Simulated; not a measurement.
# Na₂MgPb: the relaxed cell by functional

The starting cell is an entry of the Crystallography Open Database, a measured cell (2014, 293 K):

```xyz
8
Lattice="5.1100 0.0000 0.0000 -2.5550 4.4254 0.0000 0.0000 0.0000 10.1710" Properties=species:S:1:pos:R:3 pbc="T T T"
Na    0.0000    2.9503    5.9073
Na    2.5550    1.4751    0.8218
Na    0.0000    2.9503    9.3492
Na    2.5550    1.4751    4.2637
Mg    0.0000    0.0000    2.5427
Mg    0.0000    0.0000    7.6282
Pb    0.0000    2.9503    2.5427
Pb    2.5550    1.4751    7.6282
```

Atoms and cell were relaxed at zero pressure with plane-wave PAW DFT (one set of PAW datasets, made under PBE, for all functionals; 420 eV; 7×7×3 Γ-centred mesh, fermi-dirac occupations of width 0.100 eV; no spin polarisation, no spin-orbit coupling, no dispersion correction), keeping the symmetry (P6_3/mmc, No. 194).

Problem. Which functional gives the smallest cell, and how wide is the spread?

Solution. The relaxed conventional cells:

```
functional  a (Å)   c (Å)  volume (Å³/atom)  formation energy (eV/atom)
       LDA  5.009   9.855             26.77                      -0.191
    PBEsol  5.091  10.095             28.33                      -0.153
       PBE  5.157  10.240             29.48                      -0.149
 the entry  5.110  10.171             28.75                           –
```

LDA gives the smallest volume and PBE the largest, 10.1 % more, the usual order, since LDA overbinds and PBE's gradient terms loosen the lattice. Against the entry's volume: LDA -6.9 %, PBEsol -1.5 %, PBE +2.5 %; PBEsol comes nearest. The formation energies span 0.04 eV an atom, lowest under LDA.

Caveats: each relaxation keeps the start's symmetry, so a distorted cell may lie lower; computed cells are at 0 K with fixed nuclei, while the entry holds thermal expansion, often some tenths of a per cent in volume and more in soft crystals; no spin-orbit coupling, which moves formation energies of heavy elements; formation energies are at zero smearing against the elements' usual phases under the same functional, gases as free molecules, uncorrected.

Run times: 4 timed runs behind this (inputs of 8 atoms) took 20 to 52 s of wall time each, on 2 threads of Intel Xeon Platinum 8488C (Sapphire Rapids). Launch command: `dft run input.yaml --threads 2 --pin off --max-ram 5632MiB --backend cpu --events-out ev --progress --plain --runs-dir out`. The hosts were shared with other jobs. The program was a development build.
